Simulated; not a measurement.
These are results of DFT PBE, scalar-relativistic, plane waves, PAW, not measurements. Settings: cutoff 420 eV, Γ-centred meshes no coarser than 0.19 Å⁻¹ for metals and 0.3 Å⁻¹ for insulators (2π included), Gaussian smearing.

These are static lattice energies at zero pressure. Larger cells and other orderings weren't all tried, so the list isn't exhaustive. The k mesh leaves about 4 meV/atom of noise in metals. Spin–orbit coupling is left out. No run is spin-polarised.

Task: Which is lower for Cu3Pt, the Cu3Au (L1_2) or the Ni3Sn (D0_19) structure, and by how much?

Result: The Cu3Au (L1_2) structure, by 22 meV/atom. It takes 12.9 Å³/atom against 13.0.

Task: Which is lower for Cu3Pt, the BiF3 (D0_3) or the A15 structure, and by how much?

Result: The BiF3 (D0_3) structure, by 54 meV/atom. It takes 13.0 Å³/atom against 13.3.

Task: Which is lower for Cu3Pt, the BiF3 (D0_3) or the Ni3Sn (D0_19) structure, and by how much?

Result: The Ni3Sn (D0_19) structure, by 34 meV/atom. It takes 13.0 Å³/atom against 13.0.

Cost: 7 of the runs behind this (PBE cell relaxation) took 4.4 s to 5.6 min of wall time each (median 45 s), on 1 to 4 threads of various AMD EPYC and Arm Neoverse processors (where recorded). Some hosts were shared, and the program was a development build.
